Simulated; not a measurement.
The system is ZnCdS2.

```
CELL_PARAMETERS angstrom
4.01080 0.00000 0.00000
-2.00540 3.47346 0.00000
0.00000 0.00000 6.63060
ATOMIC_POSITIONS crystal
Cd 0.33333 0.66667 0.50562
Zn 0.00000 0.00000 0.99976
S 0.00000 0.00000 0.35460
S 0.33333 0.66667 0.89201
```

The cell comes from a database or a generator and needn't be the stable form of this composition.

| Property | Result |
| --- | --- |
| Program | unnamed code |
| Task | single point |
| Functional | PBE |
| Potentials or basis | built-in PAW |
| Cutoff | 420 eV (not typed: the program's choice for these potentials) |
| k mesh | 8 × 8 × 4 |
| Occupations | fermi-dirac, width 0.05 eV |
| Spin | no spin polarisation |

On this cell: pressure -0.2 GPa; largest force 0.033 eV/Å; band gap on the k mesh 1.31 eV, direct.

The same run follows on a disturbed copy (atoms moved at random, drawn with an rms of 0.05 Å):

```
Cd Zn S
1.0
     4.01080    0.00000    0.00000
    -2.00540    3.47346    0.00000
     0.00000    0.00000    6.63060
Cd Zn S
1 1 2
Direct
  0.32954 0.67416 0.49581
  0.99564 0.00763 0.00305
  0.00119 0.00171 0.35310
  0.33146 0.66800 0.88531
```

Task: What does the disturbed cell give?

Result: The energy moves by +5.3 meV/atom; pressure 0.1 GPa; largest force 0.395 eV/Å; band gap on the k mesh 1.39 eV, direct.

Forces in eV/Å, atoms in the order of the input:
```
Cd   0.193 -0.123  0.322
Zn   0.072 -0.072 -0.360
S   -0.203  0.123 -0.052
S   -0.062  0.072  0.090
```

Stress tensor (GPa, compression positive):
```
 0.35 -0.36  0.33
-0.36 -0.02 -0.24
 0.33 -0.24  0.00
```

Timing: of two timed runs behind this (PBE single point; inputs of 4 atoms), the shorter needed 2.9 s of wall time and the longer 13 s, on 2 threads of AMD EPYC 7B13 (Zen 3). Launch command: `dft run input.yaml --threads 2 --pin off --max-ram 5120MiB --backend cpu --events-out ev --progress --plain --runs-dir out`. The hosts were shared with other jobs. The program was a development build.
